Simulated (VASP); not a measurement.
ScGe:

```
Ge Sc
1.0
     2.00485   -5.05084    0.00000
     2.00485    5.05084    0.00000
     0.00000    0.00000    3.77495
Ge Sc
2 2
Direct
  0.41049 0.58951 0.75000
  0.58951 0.41049 0.25000
  0.13699 0.86301 0.75000
  0.86301 0.13699 0.25000
```

The cell comes from a database or a generator and needn't be the stable form of this composition.

| Property | Result |
| --- | --- |
| Program | VASP 6.6.1 |
| Task | relaxation of cell and atoms |
| Functional | AM05 |
| Potentials or basis | VASP PAW PBE potentials, release 64 (Ge_d, Sc_sv) |
| Cutoff | 600 eV |
| k mesh | 5 × 5 × 5 |
| Occupations | fermi-dirac, width 0.05 eV |
| Spin | no spin polarisation |

At the start: pressure -2.6 GPa; volume 19.11 Å³/atom.

Q: Where does the relaxation end?

A: Over 9 steps the energy falls by 4.7 meV/atom and the volume is 18.59 Å³/atom (-2.7 %); space group Cmcm (No. 63, to 0.05 Å).

The path:
```
step  energy change (eV)  largest force (eV/Å)  pressure (GPa)  volume (Å³)
   1              0.0000                0.0924           -2.61        76.45
   2             -0.0119                0.0025            1.73        73.06
   3             -0.0186                0.0380           -0.17        74.30
   4             -0.0185                0.0338            0.22        74.16
   5             -0.0186                0.0363            0.14        74.23
   6             -0.0189                0.0154            0.12        74.25
   7             -0.0189                0.0080            0.11        74.26
   8             -0.0190                0.0056           -0.09        74.40
   9             -0.0190                0.0064           -0.03        74.35
```

Final structure:
```
Ge Sc
1.0
     1.98260   -4.99580    0.00000
     1.98260    4.99580    0.00000
     0.00000    0.00000    3.75341
Ge Sc
2 2
Direct
  0.41087 0.58913 0.75000
  0.58913 0.41087 0.25000
  0.13643 0.86357 0.75000
  0.86357 0.13643 0.25000
```

Caveat: the PAW data sets were made with another functional, which shifts forces and pressure a little.

Time and hardware: the AM05 cell relaxation behind this (4 atoms in its input) took 12 min of wall time on one MPI rank of Intel Xeon Platinum 8259CL (Skylake/Cascade Lake). Launch command: `mpirun -np 1 vasp_std > vasp.out`. The host was shared, so the time is rough.
